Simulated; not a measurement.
# Ni3Sn2: one candidate structure

Aim: relax Ni3Sn2 from this start, structure listed in a database for this formula (Pnma, No. 62), and see where it ends.

Program: an electronic-structure code. Level of theory: DFT PBE, scalar-relativistic, plane waves, PAW. These are calculated values, not measurements.

## Step 1: The system as given

It takes space group Pnma (No. 62, orthorhombic). The conventional cell has a = 7.099 Å, b = 5.160 Å, c = 8.119 Å, α = 90.00°, β = 90.00°, γ = 90.00°. Around Ni (site symmetry m) lie 5 Sn at 2.48 to 2.58 Å and 6 Ni at 2.63 to 2.68 Å. Around Ni (site symmetry 1) lie 5 Ni at 2.54 to 2.68 Å and 6 Sn at 2.61 to 2.89 Å. Sn (site symmetry m) is surrounded by 6 Ni at 2.48 to 2.64 Å. Around Sn (site symmetry m) lie 9 Ni at 2.56 to 2.70 Å.

Structure file:

```
Ni Sn
1.0
     7.09907    0.00000    0.00000
     0.00000    5.15978    0.00000
     0.00000    0.00000    8.11883
Ni Sn
12 8
Direct
  0.90792 0.75000 0.37193
  0.09208 0.25000 0.62807
  0.23560 0.99600 0.37642
  0.76440 0.49600 0.62358
  0.26440 0.00400 0.87642
  0.26440 0.49600 0.87642
  0.76440 0.00400 0.62358
  0.23560 0.50400 0.37642
  0.73560 0.99600 0.12358
  0.40792 0.75000 0.12807
  0.73560 0.50400 0.12358
  0.59208 0.25000 0.87193
  0.56048 0.75000 0.40398
  0.09580 0.75000 0.64084
  0.90420 0.25000 0.35916
  0.40420 0.25000 0.14084
  0.59580 0.75000 0.85916
  0.06048 0.75000 0.09602
  0.43952 0.25000 0.59602
  0.93952 0.25000 0.90398
```

## Step 2: A first look at the start

input.yaml reads:

```yaml
crystal:
  lattice:
    - [7.0990748274, 0.0, 0.0]
    - [0.0, 5.15978058, 0.0]
    - [0.0, 0.0, 8.11883105]
  atoms:
    - { symbol: Ni, position: [0.90791647, 0.75, 0.37193338], spin: 2.0 }
    - { symbol: Ni, position: [0.09208353, 0.25, 0.62806662], spin: 2.0 }
    - { symbol: Ni, position: [0.23559645, 0.99600007, 0.37641761], spin: 2.0 }
    - { symbol: Ni, position: [0.76440355, 0.49600007, 0.62358239], spin: 2.0 }
    - { symbol: Ni, position: [0.26440355, 0.00399993, 0.87641761], spin: 2.0 }
    - { symbol: Ni, position: [0.26440355, 0.49600007, 0.87641761], spin: 2.0 }
    - { symbol: Ni, position: [0.76440355, 0.00399993, 0.62358239], spin: 2.0 }
    - { symbol: Ni, position: [0.23559645, 0.50399993, 0.37641761], spin: 2.0 }
    - { symbol: Ni, position: [0.73559645, 0.99600007, 0.12358239], spin: 2.0 }
    - { symbol: Ni, position: [0.40791647, 0.75, 0.12806662], spin: 2.0 }
    - { symbol: Ni, position: [0.73559645, 0.50399993, 0.12358239], spin: 2.0 }
    - { symbol: Ni, position: [0.59208353, 0.25, 0.87193338], spin: 2.0 }
    - { symbol: Sn, position: [0.56047946, 0.75, 0.40397825] }
    - { symbol: Sn, position: [0.09579508, 0.75, 0.64084233] }
    - { symbol: Sn, position: [0.90420492, 0.25, 0.35915767] }
    - { symbol: Sn, position: [0.40420492, 0.25, 0.14084233] }
    - { symbol: Sn, position: [0.59579508, 0.75, 0.85915767] }
    - { symbol: Sn, position: [0.06047946, 0.75, 0.09602175] }
    - { symbol: Sn, position: [0.43952054, 0.25, 0.59602175] }
    - { symbol: Sn, position: [0.93952054, 0.25, 0.90397825] }
basis:
  ecutwfc: 420
kpoints:
  mp_grid: { grid: [4, 4, 2] }
hamiltonian:
  xc: pbe
scf:
  occupations: { method: gaussian, width: 0.1 }
  lower_state_search: "off"
output:
  forces: true
  stress: true
  eigenvalues: true
  populations: true
magnetization:
  spin_polarized: true
```

Run with:

```bash
> dft run input.yaml --threads 8 --pin off --max-ram 20480MiB --backend cpu --events-out ev --progress --plain --runs-dir out
```

Log (excerpt; [...] marks lines left out):

```text
Warning: RAYON_NUM_THREADS=8 ignored (pool sized by the plan → 8); use --threads N
[...]
Pseudopotentials: kind: paw
Pseudopotential: Ni, paw, valence charge 18, recommended cutoff 420 eV (normal), Ni.paw
Pseudopotential: Sn, paw, valence charge 14, recommended cutoff 420 eV (normal), Sn.paw
Functional definition: PBE
[...]
Crystal: 20 atoms, lattice volume = 297.390 Å³
Basis set: ecut = 420 eV, 5785 PW (Γ), exchange–correlation on 96×72×120 points (8 copies of the dense FFT grid, shifted against one another)
Bands: 212, of which v1, the nominal top of the filled ones, is band 164 counted from 1 (163 counted from 0)
Symmetry: 8 space group operations
Space group: Pnma (ITA 62), of the structure as read, at distance tolerance 6.7e-5 Å
Magnetic group: BNS 62.441 (UNI 539), of the structure as read, at distance tolerance 6.7e-5 Å
k-points: 18 of 32
[...]
Starting moments: Σ|m| = 24 μB on 12 of 20 sites
[...]
SCF iter   1: F=—  HF=-118279.829300 eV  |F-HF|=—  |Δ(HF+E_count)|=         —  Δρ=2.24e-1 (↑7.42e-2 ↓2.24e-1)  dr2=7.57e1  dr2_m=5.86e1  M=3.750 μB ∫|m|=5.438 μB  β_m=0.30  ethr=3.10e-3  ⟨swp⟩=5.5  Hψ=27837  notcnv=0  defer=198
[...]
spin=Collinear: Kerker preconditioning applied to the charge; magnetization (m = ρ↑ − ρ↓) channel mixes plain (no charge-response kernel on spin).
[...]
spin-set hold released at iteration 2 (the charge has settled, or the pull on large starting moments outlasts its swing): the magnetisation degrees of freedom join the quasi-Newton model from the next iteration; the mixer history was flushed
[...]
WARN: the starting moments were not kept: the SCF closed with an absolute magnetisation of 7.4e-5 μB, where they sum to 24 μB in size (12 sites). That is at most 0.1 of that sum. Measured as dr2_m measures the in/out step, that magnetisation stands 1.2e-9 eV from none, at or under the [...]
Spin contamination: 0.0000 ħ² per cell (⟨S²⟩ above its minimum at these occupations)
[...]
Free energy (F): -118275.194868 eV
[...]
E sigma→0 (E₀):  -118275.163040 eV
Entropy (-TS):   -0.063657 eV (-3.183 meV/atom)
Fermi energy:    16.339027 eV
[...]
--- Forces (eV/Å), atoms counted from 1 ---
  atom   1  Ni     0.02024590     0.00000000     0.03027611
  atom   2  Ni    -0.02024590    -0.00000000    -0.03027611
  atom   3  Ni    -0.02089752     0.01976543    -0.05532171
  atom   4  Ni     0.02089752     0.01976543     0.05532171
  atom   5  Ni     0.02089752    -0.01976543    -0.05532171
  atom   6  Ni     0.02089752     0.01976543    -0.05532171
  atom   7  Ni     0.02089752    -0.01976543     0.05532171
  atom   8  Ni    -0.02089752    -0.01976543    -0.05532171
[...]
--- Stress (GPa, compression-positive) ---
        4.837805      -0.000000      -0.000000
       -0.000000       5.460672      -0.000000
       -0.000000      -0.000000       4.601602
  P = ⅓ Tr σ = 4.9667 GPa (49.667 kbar)
--- Band table (eV; the first three rows and the last of 36) ---
[...]
--- Löwdin populations: 20 sites ---
  site symbol       q [e]    m [muB]
     0     Ni     17.5935     0.0000
     1     Ni     17.5935     0.0000
     2     Ni     17.6044     0.0000
     3     Ni     17.6044     0.0000
     4     Ni     17.6044     0.0000
     5     Ni     17.6044     0.0000
     6     Ni     17.6044     0.0000
     7     Ni     17.6044     0.0000
     8     Ni     17.6044     0.0000
     9     Ni     17.5935     0.0000
    10     Ni     17.6044     0.0000
    11     Ni     17.5935     0.0000
    12     Sn     14.2912     0.0000
    13     Sn     14.3268     0.0000
    14     Sn     14.3268     0.0000
    15     Sn     14.3268     0.0000
    16     Sn     14.3268     0.0000
    17     Sn     14.2912     0.0000
    18     Sn     14.2912     0.0000
    19     Sn     14.2912     0.0000
  spilling = 0.007069 (of n_electrons = 328.000000)
```

It took 54 s on 8 threads of Arm Neoverse V1, shared host; peak memory 3.3 GiB.

Per atom:

```csv
atom,Löwdin electrons
Ni1,17.59
Ni2,17.59
Ni3,17.60
Ni4,17.60
Ni5,17.60
Ni6,17.60
Ni7,17.60
Ni8,17.60
Ni9,17.60
Ni10,17.59
Ni11,17.60
Ni12,17.59
Sn13,14.29
Sn14,14.33
Sn15,14.33
Sn16,14.33
Sn17,14.33
Sn18,14.29
Sn19,14.29
Sn20,14.29
```

The Löwdin counts miss 2.32 of the 328 electrons, which the atomic orbitals do not span, so they are no charges.

Read-out: pressure 5.0 GPa, largest force 0.14 eV/Å, gap on this mesh none (metal). Stress or forces are large, so a loose relaxation on a coarse mesh comes first.

## Step 3: A loose first relaxation

input.yaml reads:

```yaml
crystal:
  lattice:
    - [7.0990748274, 0.0, 0.0]
    - [0.0, 5.15978058, 0.0]
    - [0.0, 0.0, 8.11883105]
  atoms:
    - { symbol: Ni, position: [0.90791647, 0.75, 0.37193338] }
    - { symbol: Ni, position: [0.09208353, 0.25, 0.62806662] }
    - { symbol: Ni, position: [0.23559645, 0.99600007, 0.37641761] }
    - { symbol: Ni, position: [0.76440355, 0.49600007, 0.62358239] }
    - { symbol: Ni, position: [0.26440355, 0.00399993, 0.87641761] }
    - { symbol: Ni, position: [0.26440355, 0.49600007, 0.87641761] }
    - { symbol: Ni, position: [0.76440355, 0.00399993, 0.62358239] }
    - { symbol: Ni, position: [0.23559645, 0.50399993, 0.37641761] }
    - { symbol: Ni, position: [0.73559645, 0.99600007, 0.12358239] }
    - { symbol: Ni, position: [0.40791647, 0.75, 0.12806662] }
    - { symbol: Ni, position: [0.73559645, 0.50399993, 0.12358239] }
    - { symbol: Ni, position: [0.59208353, 0.25, 0.87193338] }
    - { symbol: Sn, position: [0.56047946, 0.75, 0.40397825] }
    - { symbol: Sn, position: [0.09579508, 0.75, 0.64084233] }
    - { symbol: Sn, position: [0.90420492, 0.25, 0.35915767] }
    - { symbol: Sn, position: [0.40420492, 0.25, 0.14084233] }
    - { symbol: Sn, position: [0.59579508, 0.75, 0.85915767] }
    - { symbol: Sn, position: [0.06047946, 0.75, 0.09602175] }
    - { symbol: Sn, position: [0.43952054, 0.25, 0.59602175] }
    - { symbol: Sn, position: [0.93952054, 0.25, 0.90397825] }
basis:
  ecutwfc: 420
kpoints:
  mp_grid: { grid: [4, 4, 2] }
hamiltonian:
  xc: pbe
scf:
  occupations: { method: gaussian, width: 0.1 }
  lower_state_search: "off"
output:
  forces: true
  stress: true
  eigenvalues: true
relax:
  adjacent_minimum: "off"
  f_tol: 0.04
  max_steps: 70
  cell: { stress_tol: 0.4 }
```

Run with:

```bash
> dft run input.yaml --threads 8 --pin off --max-ram 20480MiB --backend cpu --events-out ev --progress --plain --runs-dir out
```

Log:

```text
Warning: RAYON_NUM_THREADS=8 ignored (pool sized by the plan → 8); use --threads N
Engine: dft, aarch64-unknown-linux-gnu
[... 4 set-up lines as earlier in the session ...]
  parameter kappa = 0.804
  parameter beta = 0.06672455060314922
  exchange = pbe_x(kappa = kappa, mu = beta*pi^2/3)
  correlation = pbe_c(beta = beta)
Crystal: 20 atoms, lattice volume = 297.390 Å³
Basis set: ecut = 420 eV, 5785 PW (Γ), exchange–correlation on 96×72×120 points (8 copies of the dense FFT grid, shifted against one another)
Bands: 197, of which v1, the nominal top of the filled ones, is band 164 counted from 1 (163 counted from 0)
[... 2 set-up lines as earlier in the session ...]
k-points: 18 of 32
Non-local potential: Ni, projectors of the file, l = 0: 3, l = 1: 2, l = 2: 3, l = 3: 1
Non-local potential: Sn, projectors of the file, l = 0: 2, l = 1: 2, l = 2: 2, l = 3: 2
PAW form: soft (Blöchl's): semilocal exchange-correlation on the pseudo side does not see the compensation charge
PAW one-centre angular grid: Ni, 590 points (default); XC on 64 Gauss nodes
PAW one-centre angular grid: Sn, 590 points (default); XC on 64 Gauss nodes
Initial density: superposition of atomic densities (neutral atoms: chi_scale 0, normalization atom), corrected by the library's trained network
Initial wavefunctions: pseudopotential atomic-orbital guess
Functional: x = pbe(κ = 0.804, μ = 0.2195149727645171), c = pbe(β = 0.06672455060314922)
SCF iter   1: F=—  HF=-118275.197303 eV  |F-HF|=—  |Δ(HF+E_count)|=         —  Δρ=3.54e-3  dr2=1.37e-2  ethr=1.77e-3  ⟨swp⟩=5.4  Hψ=12587  notcnv=0  defer=111
preconditioner: auto → Kerker (q_TF=auto, 2.773 Å⁻¹)  [metal: Δε(μ)=0.040 eV  Ē_g=13.722 eV  σ=0.100 eV  W_gap=0.22  n_scr=116 (ndim 8)  ℏωp=32.8 eV  f_vac=0.003  D(μ)=12.67/eV (n_scr^D=116)]
SCF iter   2: F=—  HF=-118275.194475 eV  |F-HF|=—  |Δ(HF+E_count)|=   2.83e-3  Δρ=1.69e-3  dr2=3.71e-3  ethr=4.17e-6  ⟨swp⟩=2.0  Hψ=7011  notcnv=0  defer=141
SCF iter   3: F=—  HF=-118275.194841 eV  |F-HF|=—  |Δ(HF+E_count)|=   3.66e-4  Δρ=6.19e-4  dr2=9.20e-4  ethr=1.13e-6  ⟨swp⟩=2.0  Hψ=4450  notcnv=0  defer=141
SCF iter   4: F=—  HF=-118275.194740 eV  |F-HF|=—  |Δ(HF+E_count)|=   1.01e-4  Δρ=1.63e-4  dr2=1.23e-4  ethr=2.80e-7  ⟨swp⟩=2.0  Hψ=4172  notcnv=0  defer=141
SCF iter   5: F=—  HF=-118275.194735 eV  |F-HF|=—  |Δ(HF+E_count)|=   4.19e-6  Δρ=5.11e-5  dr2=1.11e-5  ethr=3.74e-8  ⟨swp⟩=2.0  Hψ=4663  notcnv=0  defer=141
SCF iter   6: F=—  HF=-118275.194868 eV  |F-HF|=—  |Δ(HF+E_count)|=   1.33e-4  Δρ=1.82e-5  dr2=9.83e-7  ethr=3.38e-9  ⟨swp⟩=2.0  Hψ=4638  notcnv=0  defer=141
SCF iter   7: F=—  HF=-118275.194868 eV  |F-HF|=—  |Δ(HF+E_count)|=   1.30e-7  Δρ=5.73e-6  dr2=1.79e-7  ethr=3.00e-10  ⟨swp⟩=2.0  Hψ=5668  notcnv=0  defer=141
SCF iter   8: F=-118275.194868 eV  HF=-118275.194868 eV  |F-HF|=2.73e-8  |Δ(HF+E_count)|=   3.35e-8  Δρ=2.96e-6  dr2=2.55e-8  ethr=3.05e-11  ⟨swp⟩=9.8  Hψ=18156  notcnv=0
SCF 1 converged in 8 iterations: F = -118275.194868 eV  dr2 = 2.55e-8
relax step   1: F+E_penalty+E_count = -118275.19486807 eV  Δ(F+E_penalty+E_count) = +0.000e0 eV  max|allowed force component| = 1.312e-1 eV/Å  Δτ_max = 0.0000 Å  P = +4.967 GPa  Ω = 297.390 Å³  (8 SCF iters, dr2 threshold 1.00e-7 eV, accepted)
[... 14 lines left out ...]
relax step   2: F+E_penalty+E_count = -118275.34512432 eV  Δ(F+E_penalty+E_count) = -1.503e-1 eV  max|allowed force component| = 3.772e-2 eV/Å  Δτ_max = 0.0048 Å  P = -0.210 GPa  Ω = 308.137 Å³  energy of the carried Pulay correction = -6.618e-3 eV  (7 SCF iters, dr2 threshold 2.00e-6 eV, accepted)
[... 10 lines left out ...]
relax step   3: F+E_penalty+E_count = -118275.35112438 eV  Δ(F+E_penalty+E_count) = -6.000e-3 eV  max|allowed force component| = 3.765e-2 eV/Å  Δτ_max = 0.0000 Å  P = -0.226 GPa  Ω = 308.137 Å³  stress off target by 3.58e-1 GPa  SCF on the basis re-selected at this cell (its energy is not comparable with the rows above)  (6 SCF iters)
basis re-selected at this cell: Δ(F+E_penalty+E_count) = -6.000e-3 eV, ΔP = -0.016 GPa vs the last step (what re-selecting the basis moved, of the pressure what is left beyond the Pulay correction that the steps carried, after the strain that the cell walked since its last selection, with what the two solves' SCF thresholds leave and, on support functions, any second-order correction that the steps lacked; it is no measure of the basis error at this ecutwfc). This SCF's stress stands 3.58e-1 GPa from its target on what of the cell is left free (relax.cell.stress_tol is 4.00e-1 GPa) and its largest allowed force component is 3.76e-2 eV/Å (relax.f_tol is 4.00e-2 eV/Å): within both
SCF converged after 6 iterations
Free energy (F): -118275.351124 eV
Harris-Foulkes:  -118275.351124 eV  (|F-HF|=7.57e-10)
Internal energy: -118275.283709 eV  (E = F + TS)
E sigma→0 (E₀):  -118275.317417 eV
Entropy (-TS):   -0.067415 eV (-3.371 meV/atom)
Fermi energy:    15.623487 eV
--- Per-component energies (eV) ---
  E_band       = -4047.944881
  E_kinetic    = 4923.419365
  E_local      = -55225.178138  (includes V_loc(G=0)·N_el)
  E_nonlocal   = 7433.006062
  E_hartree    = 25099.188688
  E_xc         = -4074.467309
  E_vxc        = -2079.176056  (∫ρ·V_xc dr)
  E_paw        = -52733.849216  (= ΣΔE_a)
  E_vpaw       = -9298.405696  (= ΣTr[D̂ρ^β])
  E_aug_tail   = 0.006131  (compensation charges beyond the density's cutoff)
  E_ewald      = -43697.409292
  E_smearing   = -0.067415  (= −TS)
  E_closure    = -0.000000  (closes the sum)
  Σ components = -118275.351124   (vs F -118275.351124, Δ=0.00e0)
--- Forces (eV/Å), atoms counted from 1 ---
  atom   1  Ni     0.00965867     0.00000000     0.01936353
  atom   2  Ni    -0.00965867    -0.00000000    -0.01936353
  atom   3  Ni     0.00566194     0.02208038    -0.01573262
  atom   4  Ni    -0.00566194     0.02208038     0.01573262
  atom   5  Ni    -0.00566194    -0.02208038    -0.01573262
  atom   6  Ni    -0.00566194     0.02208038    -0.01573262
  atom   7  Ni    -0.00566194    -0.02208038     0.01573262
  atom   8  Ni     0.00566194    -0.02208038    -0.01573262
  atom   9  Ni     0.00566194     0.02208038     0.01573262
  atom  10  Ni     0.00965867     0.00000000    -0.01936353
  atom  11  Ni     0.00566194    -0.02208038     0.01573262
  atom  12  Ni    -0.00965867    -0.00000000     0.01936353
  atom  13  Sn    -0.02918577    -0.00000000     0.03764811
  atom  14  Sn     0.00510506    -0.00000000     0.01823540
  atom  15  Sn    -0.00510506     0.00000000    -0.01823540
  atom  16  Sn    -0.00510506     0.00000000     0.01823540
  atom  17  Sn     0.00510506    -0.00000000    -0.01823540
  atom  18  Sn    -0.02918577     0.00000000    -0.03764811
  atom  19  Sn     0.02918577     0.00000000    -0.03764811
  atom  20  Sn     0.02918577    -0.00000000     0.03764811
  max |Σ_I F_I| component: 1.39e-17 eV/Å
--- Stress (GPa, compression-positive) ---
       -0.293194      -0.000000       0.000000
       -0.000000      -0.025411      -0.000000
        0.000000      -0.000000      -0.358300
  P = ⅓ Tr σ = -0.2256 GPa (-2.256 kbar)
--- Band table (eV; the first three rows and the last of 18) ---
  k-point 0: bands = ["-87.4377", "-87.4376", "-87.4376", "-87.4375", "-87.3116", "-87.3116", "-87.3116", "-87.3115", "-87.3057", "-87.3057", "-87.3057", "-87.3057", "-47.9073", "-47.9071", "-47.9054", "-47.9047", "-47.8559", "-47.8535", "-47.8529", "-47.8523", "-47.8254", "-47.8248", "-47.8240", "-47.8229", "-47.7834", "-47.7825", "-47.7809", "-47.7803", "-47.7306", "-47.7306", "-47.7304", "-47.7289", "-47.7289", "-47.7255", "-47.7250", "-47.7228", "-47.7136", "-47.7136", "-47.7135", "-47.7124", "-47.7000", "-47.6983", "-47.6982", "-47.6976", "-47.6862", "-47.6859", "-47.6859", "-47.6846", "-5.8708", "-5.8643", "-5.8111", "-5.8095", "-5.8089", "-5.8028", "-5.7966", "-5.7917", "-5.7737", "-5.7529", "-5.7523", "-5.7398", "-5.7360", "-5.7332", "-5.7321", "-5.7199", "-5.7138", "-5.7094", "-5.7084", "-5.7023", "-5.6940", "-5.6929", "-5.6811", "-5.6805", "-5.6789", "-5.6694", "-5.6679", "-5.6670", "-5.6637", "-5.6636", "-5.6603", "-5.6593", "-5.6591", "-5.6581", "-5.6550", "-5.6523", "-5.6522", "-5.6449", "-5.6185", "-5.6160", "4.2854", "6.2870", "6.6195", "6.6975", "7.4759", "8.0947", "8.5086", "8.9690", "10.2127", "10.2565", "10.3347", "10.5131", "11.6455", "11.7100", "11.9104", "12.0278", "12.0674", "12.1307", "12.2551", "12.2587", "12.3916", "12.6131", "12.6341", "12.7988", "12.8405", "12.8616", "12.9650", "13.0634", "13.0721", "13.1530", "13.1640", "13.2063", "13.2320", "13.2391", "13.2501", "13.3222", "13.4079", "13.4227", "13.4380", "13.5152", "13.5348", "13.6789", "13.6848", "13.7961", "13.8023", "13.8399", "13.8564", "13.8681", "13.9280", "14.0216", "14.0486", "14.1598", "14.1869", "14.2629", "14.2725", "14.4214", "14.4400", "14.4692", "14.4878", "14.5032", "14.5352", "14.5458", "14.5504", "14.5887", "14.6180", "14.6561", "14.6640", "14.6652", "14.7267", "14.7704", "14.8193", "14.8759", "14.9169", "15.1242", "15.1533", "15.5271", "15.6893", "15.7938", "16.3583", "16.6607", "16.8205", "17.3212", "17.4570", "17.4935", "17.6750", "17.8859", "18.3516", "18.4746", "18.4806", "18.6123", "18.7195", "18.7867", "19.5114", "19.7324", "20.3343", "20.4641", "20.9749", "21.3672", "21.4433", "21.5858", "21.6380", "21.6835", "21.8095", "21.9105", "21.9738", "22.1573", "23.5385", "23.6780", "24.0540"]
[... 3 lines left out ...]
--- Relaxed structure (2 steps of the walk, 2 accepted, 1 SCFs on fresh bases) ---
  F+E_penalty+E_count = -118275.35112438 eV   max|allowed force component| = 3.765e-2 eV/Å   (the final SCF, on the basis selected at the relaxed cell)
  cell:  # Å, volume = 308.1372 Å³
    - [7.178459905582999, -1.4338314949357479e-33, -8.719475879093848e-18]
    - [-4.466330019314893e-34, 5.229887945747227, -2.349475687243772e-34]
    - [-9.971996806355735e-18, -3.696861884932097e-34, 8.20768211910215]
  atoms:
    - { symbol: Ni, position: [0.9076791382739364, 0.75, 0.3723129097066049] }
    - { symbol: Ni, position: [0.09232086172606353, 0.25, 0.6276870902933953] }
    - { symbol: Ni, position: [0.2351462421557874, 0.9957500214036736, 0.3763125186455516] }
    - { symbol: Ni, position: [0.7648537578442126, 0.49575002140367364, 0.6236874813544486] }
    - { symbol: Ni, position: [0.2648537578442126, 0.0042499785963264645, 0.8763125186455517] }
    - { symbol: Ni, position: [0.2648537578442126, 0.49575002140367364, 0.8763125186455517] }
    - { symbol: Ni, position: [0.7648537578442126, 0.0042499785963264645, 0.6236874813544486] }
    - { symbol: Ni, position: [0.2351462421557874, 0.5042499785963264, 0.3763125186455516] }
    - { symbol: Ni, position: [0.7351462421557874, 0.9957500214036736, 0.1236874813544485] }
    - { symbol: Ni, position: [0.40767913827393654, 0.75, 0.12768709029339512] }
    - { symbol: Ni, position: [0.7351462421557874, 0.5042499785963264, 0.1236874813544485] }
    - { symbol: Ni, position: [0.5923208617260635, 0.25, 0.872312909706605] }
    - { symbol: Sn, position: [0.5602514565028534, 0.75, 0.40371549053553263] }
    - { symbol: Sn, position: [0.09603976168590207, 0.75, 0.6413869161747024] }
    - { symbol: Sn, position: [0.9039602383140979, 0.25, 0.3586130838252977] }
    - { symbol: Sn, position: [0.403960238314098, 0.25, 0.14138691617470234] }
    - { symbol: Sn, position: [0.5960397616859021, 0.75, 0.8586130838252978] }
    - { symbol: Sn, position: [0.06025145650285325, 0.75, 0.09628450946446741] }
    - { symbol: Sn, position: [0.4397485434971468, 0.25, 0.5962845094644675] }
    - { symbol: Sn, position: [0.9397485434971468, 0.25, 0.9037154905355327] }
```

It took 46 s on 8 threads of Arm Neoverse V1, shared host; peak memory 2.8 GiB.

Relaxation path:

| step | E - E(step 1) (eV/cell) | largest force component (eV/Å) | pressure (GPa) | volume (Å³) |
| --- | --- | --- | --- | --- |
| 1 | 0.0000 | 0.1312 | 4.97 | 297.39 |
| 2 | -0.1503 | 0.0377 | -0.21 | 308.14 |
| 3 | -0.1563 | 0.0376 | -0.23 | 308.14 |

Step 1 is the start. Step 3 repeats the geometry before it on a plane-wave basis chosen anew for that cell, so its energy need not be comparable with the rows above.

|  | before | after | change |
| --- | --- | --- | --- |
| a (Å) | 7.099 | 7.178 | +1.1 % |
| b (Å) | 5.160 | 5.230 | +1.4 % |
| c (Å) | 8.119 | 8.208 | +1.1 % |
| volume (Å³/atom) | 14.87 | 15.41 | +3.6 % |
| shortest distance (Å) | 2.480 | 2.507 | +1.1 % |
| space group (0.01 Å) | Pnma | Pnma | same |

The run keeps the 8 symmetry operations of the start, so it could not have lowered the symmetry.

[end of part 1 of 2]
